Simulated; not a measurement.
**Which of these structures of CsH lies lowest?**

Computed with DFT, r2SCAN, all-electron LAPW, scalar-relativistic.

Each cell is taken as listed (from a database or a relaxation; residual pressures are under 0.6 GPa and forces under 0.08 eV/Å), on meshes of about 0.2 Å⁻¹ spacing; energies are extrapolated to zero smearing, with no zero-point or thermal terms. Other structures, the observed one among them, may be missing from this set and lie lower. No run is spin-polarised.

Spin–orbit coupling is left out, though it moves levels of the heavy atoms by tenths of an eV or more.

Problem. Order the structures by energy per atom, lowest first, and give the differences.
A.
Space group Pm-3m (No. 221). a = 3.818 Å, b = 3.818 Å, c = 3.818 Å, α = 90.00°, β = 90.00°, γ = 90.00°
```csv
atom,site,symmetry,x,y,z
Cs,1a,m-3m,0.0000,0.0000,0.0000
H,1b,m-3m,0.5000,0.5000,0.5000
```
(MP-relaxed cell mp-632319; 8×8×8 mesh on the primitive cell, smearing 0.01 eV, P = 0.0 GPa)
B.
```cif
data_structure
_symmetry_space_group_name_H-M 'Fm-3m'
_symmetry_Int_Tables_number 225
_cell_length_a 6.3760
_cell_length_b 6.3760
_cell_length_c 6.3760
_cell_angle_alpha 90.000
_cell_angle_beta 90.000
_cell_angle_gamma 90.000
_cell_volume 259.21
loop_
_atom_site_label
_atom_site_type_symbol
_atom_site_symmetry_multiplicity
_atom_site_Wyckoff_symbol
_atom_site_fract_x
_atom_site_fract_y
_atom_site_fract_z
_atom_site_occupancy
Cs1 Cs 4 a 0.00000 0.00000 0.00000 1
H1 H 4 b 0.50000 0.00000 0.00000 1
```
(COD 9008622, reported; 8×8×8 mesh on the primitive cell, smearing 0.02 eV, P = 0.0 GPa)
C.
Space group F-43m (No. 216). a = 7.000 Å, b = 7.000 Å, c = 7.000 Å, α = 90.00°, β = 90.00°, γ = 90.00°
| atom | site | symmetry | x | y | z |
| --- | --- | --- | --- | --- | --- |
| Cs | 4a | -43m | 0.0000 | 0.0000 | 0.0000 |
| H | 4d | -43m | 0.2500 | 0.2500 | 0.7500 |
(zincblende type, relaxed by us; 11×11×11 mesh on the primitive cell, smearing 0.05 eV, P = 0.0 GPa)

Solution. B (0 meV/atom), A (14 meV/atom), C (90 meV/atom).

Cost: 3 timed runs behind this (inputs of 2 atoms) took 3.7 to 18 s of wall time each, on one thread (processor not recorded). Launch command of the longest: `dft run input.yaml --threads 1 --pin off --max-ram 2048MiB --backend cpu --events-out ev --progress --plain --runs-dir out`. The program was a development build.
